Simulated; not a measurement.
## CuI: frozen-core PAW against all-electron methods

```xyz
4
Lattice="3.7888 -3.7671 -0.0003 3.6775 3.6551 -0.1117 -0.0646 -0.0646 4.3070" Properties=species:S:1:pos:R:3 pbc="T T T"
Cu    3.6759    0.4861    3.1654
Cu    3.7259   -0.6627    1.0296
I     3.7148   -2.1088    3.2043
I     3.6870    1.9322    0.9907
```

Atom numbers follow the list: Cu1, Cu2, I3, I4.

Structure from Materials Project entry mp-1007922 (possibly hypothetical), not relaxed further. The listed cell was then made from it by scaling, straining or moving an atom.

Spin–orbit coupling is left out, though it moves levels of the heavy atoms by tenths of an eV or more.

All numbers are computed: DFT, PBE, PAW with the program's default frozen-core files, scalar-relativistic; DFT, PBE, all-electron LAPW, scalar-relativistic.

For PAW: a Γ-centred 5×5×6 k mesh, Fermi–Dirac smearing of 0.02 eV, cutoff 420 eV, no spin polarisation. LAPW targets a basis error of 0.5 meV/atom. The runs share mesh, smearing and spin set-up. Plane-wave (PAW) pressures include the program's estimate of the Pulay term.

Stress and pressure are positive in compression.

The change that made this cell: equal xy, yz and zx engineering shear strains of -3 %.

PAW results:

```tsv
quantity	PAW
pressure (GPa)	1.41
stress xx (GPa)	0.92
stress yy (GPa)	1.61
stress zz (GPa)	1.69
stress yz (GPa)	1.02
stress xz (GPa)	0.15
stress xy (GPa)	-0.07
force on Cu1, y (eV/Å)	0.103
force on I3, z (eV/Å)	-0.181
band gap (eV)	1.027
```

What does all-electron LAPW give for the same quantities?


| quantity | LAPW |
| --- | --- |
| pressure (GPa) | 1.41 |
| stress xx (GPa) | 0.92 |
| stress yy (GPa) | 1.62 |
| stress zz (GPa) | 1.70 |
| stress yz (GPa) | 1.02 |
| stress xz (GPa) | 0.15 |
| stress xy (GPa) | -0.07 |
| force on Cu1, y (eV/Å) | 0.102 |
| force on I3, z (eV/Å) | -0.181 |
| band gap (eV) | 1.023 |

Cost: of two timed runs behind this (inputs of 4 atoms), the shorter took 20 s of wall time and the longer 2.5 min, on one thread of Intel Xeon Platinum 8488C (Sapphire Rapids). Launch command: `dft run input.yaml --threads 1 --pin off --max-ram 4096MiB --backend cpu --events-out ev --progress --plain --runs-dir out`. The hosts were shared, and the program was a development build.
